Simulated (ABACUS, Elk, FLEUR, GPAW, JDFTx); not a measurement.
## SrCl2: energy against volume and a worked fit

The structure is cubic, space group Fm-3m (No. 225). Conventional cell: a = 6.977 Å, b = 6.977 Å, c = 6.977 Å, α = 90.00°, β = 90.00°, γ = 90.00°. Around Sr (site symmetry m-3m) lie 8 Cl at 3.02 Å. Cl (site symmetry -43m) has 4 Sr at 3.02 Å as nearest neighbours.

The cell was scaled at fixed shape and fractions and run with Elk, all-electron APW+lo, large basis; PBEsol, k mesh 7 × 7 × 7 on the cell of 3 atoms, fermi-dirac occupations of 0.05 eV, no spin polarisation, no spin-orbit coupling. Energies are those that the program minimises, any entropy of the smearing included.

```tsv
V (Å³/atom)	energy over the lowest row (meV/atom)
26.6009	3.181
27.1669	0.116
27.7329	0.000
28.2989	2.516
28.8648	?
29.4308	14.334
29.9968	23.154
```

Q: Fit the third-order Birch-Murnaghan form, give V0, B0 and B′, and predict the energy left open.

A: With y = (V0/V)^(2/3), E = E0 + (9 V0 B0/16) [(y - 1)³ B′ + (y - 1)² (6 - 4y)]. Least squares through the rows shown give V0 = 27.4706 Å³/atom, E0 = -0.292 meV, B0 = 38.08 GPa (1 eV/Å³ = 160.218 GPa) and B′ = 4.57, with a largest miss of 0.001 meV. At V = 28.8648 the form with these constants gives 7.378 meV; the run gave 7.378 meV an atom. Other set-ups at this level, from all their volumes (Å³/atom, GPa): ABACUS, PseudoDojo NC SR 0.4.1 PBEsol standard, plane waves: V0 27.456, B0 38.13; FLEUR, all-electron, FLAPW: V0 27.473, B0 38; GPAW, PAW data sets generated for this functional: V0 27.602, B0 38.23; JDFTx, PseudoDojo-SR-PBEsol-0.4.1-standard with smoothed tails: V0 27.456, B0 38.13.

Wall-clock times with 3 atoms in the input: PBEsol equation of state in GPAW, 3 min on one thread of Arm Neoverse V1. The hosts were shared with other jobs.
